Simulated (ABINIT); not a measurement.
BaH2:

```xyz
6
Lattice="4.4620 0.0000 0.0000 -2.2310 3.8642 0.0000 0.0000 0.0000 6.0553" Properties=species:S:1:pos:R:3 pbc="T T T"
Ba    0.0000    2.5762    1.5138
Ba    2.2310    1.2881    4.5415
H     0.0000    0.0000    0.0000
H     0.0000    0.0000    3.0276
H     2.2310    1.2881    1.5138
H     0.0000    2.5762    4.5415
```

The cell comes from a database or a generator and needn't be the stable form of this composition.

Program: ABINIT 10.8.3 (patched build). Alike in all runs: no spin polarisation; cell as given; cutoff (eV) 816; smearing fermi-dirac 0.05 eV.

Q: Order these runs on this cell by their band gap on the k mesh, lowest first.
A. level PBEsol; potentials or basis JTH PAW PBE v2.0; k mesh 4 × 4 × 3
B. level LDA; potentials or basis JTH PAW LDA v2.0; k mesh 7 × 7 × 5
C. level LDA; potentials or basis JTH PAW LDA v2.0; k mesh 9 × 9 × 6

A: C (1.33 eV), B (1.57 eV), A (2.00 eV).

Caveats: this set's barium file shifts pressures by 1.5 GPa and gaps by 0.1 eV against other sets; spin-orbit coupling is left out, which moves the levels of the heavy elements; an odd mesh through Γ misses points on the zone boundary, where band edges often lie (some runs); the mesh misses the band edges, which the band path finds closer together (some runs).

A k mesh can miss the band edges, odd and even meshes differently.

Wall times with 6 atoms in the input: PBEsol single point, 34 s; LDA single point, 2.4 min; LDA band structure, 3.5 min. They ran on one thread of Arm Neoverse V1. Launch command: `abinit run.abi > log 2>&1`. This isn't a like-for-like benchmark. The hosts were shared, so the times are rough.
